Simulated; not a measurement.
**A trial form of SnF4**

Level of theory: DFT PBE, scalar-relativistic, plane waves, PAW. Cutoff 420 eV, Gaussian smearing, Γ-centred meshes. Cell and atoms relax first on a coarse mesh and then on a finer one. In between, the cell is made exact in the group found at 0.06 Å. In metals the finer mesh still leaves noise of several meV/atom or more. The steps can't lower the symmetry of their start. No spin polarisation.

The cell of SnF4 is invented: random cell by space group and Wyckoff sites (P-6m2, No. 187). Lengths were set from tabulated atomic sizes, so they are only a guess.

```xyz
5
Lattice="3.5694 0.0000 0.0000 -1.7847 3.0912 0.0000 0.0000 0.0000 6.6000" Properties=species:S:1:pos:R:3 pbc="T T T"
Sn    0.0000    2.0608    0.0000
F     0.0000    0.0000    0.0000
F     1.7847    1.0304    4.8308
F     1.7847    1.0304    1.7691
F     1.7847    1.0304    0.0000
```

The zero of energy is the elements' standard structures at the same level (F₂ as a molecule); no fitted shifts are applied. The references include grey tin.

Problem. Where does the relaxation end?

Solution. The symmetry stays P-6m2 (No. 187). The volume per atom grows by 30.5 %, from 14.6 to 19.0 Å³. The shortest distance goes from 1.77 Å (F–F) to 1.58 Å (F–F). The ratio c/a of the conventional cell changes by a factor of 0.79. The energy falls by about 0.73 eV/atom (the start's value is from the coarse mesh). Conventional cell: a = 4.227 Å, c = 6.143 Å. Sn has 6 F at 2.44 Å; F on a site of symmetry -6m2 is surrounded by 3 F at 2.44 Å and 3 Sn at 2.44 Å; F on a site of symmetry 3m has 1 F at 1.58 Å and 1 F at 2.28 Å; F on a second site of symmetry -6m2 has 2 F at 2.28 Å, 3 F at 2.44 Å and 3 Sn at 2.44 Å.

```cif
data_structure
_symmetry_space_group_name_H-M 'P-6m2'
_symmetry_Int_Tables_number 187
_cell_length_a 4.2269
_cell_length_b 4.2269
_cell_length_c 6.1426
_cell_angle_alpha 90.000
_cell_angle_beta 90.000
_cell_angle_gamma 120.000
_cell_volume 95.04
loop_
_atom_site_label
_atom_site_type_symbol
_atom_site_symmetry_multiplicity
_atom_site_Wyckoff_symbol
_atom_site_fract_x
_atom_site_fract_y
_atom_site_fract_z
_atom_site_occupancy
Sn1 Sn 1 a 0.00000 0.00000 0.00000 1
F1 F 1 e 0.66667 0.33333 0.00000 1
F2 F 2 h 0.33333 0.66667 0.62859 1
F3 F 1 c 0.33333 0.66667 0.00000 1
```

Problem. Give its energy and gap.

Solution. The formation energy is −1.18 eV/atom. The gap on the 12×12×6 mesh of the 5-atom cell is 0 eV (a metal).

The last run used Gaussian smearing of 0.10 eV. Weakly bound directions are ill-defined at this level, which has no dispersion term. A structure relaxed within its symmetry needn't be a true minimum. In all, the 3 runs took 3.2 min on 1 thread of Arm Neoverse V2 (shared host). Another cell of SnF4 relaxed alike, in I4/mmm (a cell as deposited in COD), lies 1.18 eV/atom lower, so this cell isn't the stable form at this level.
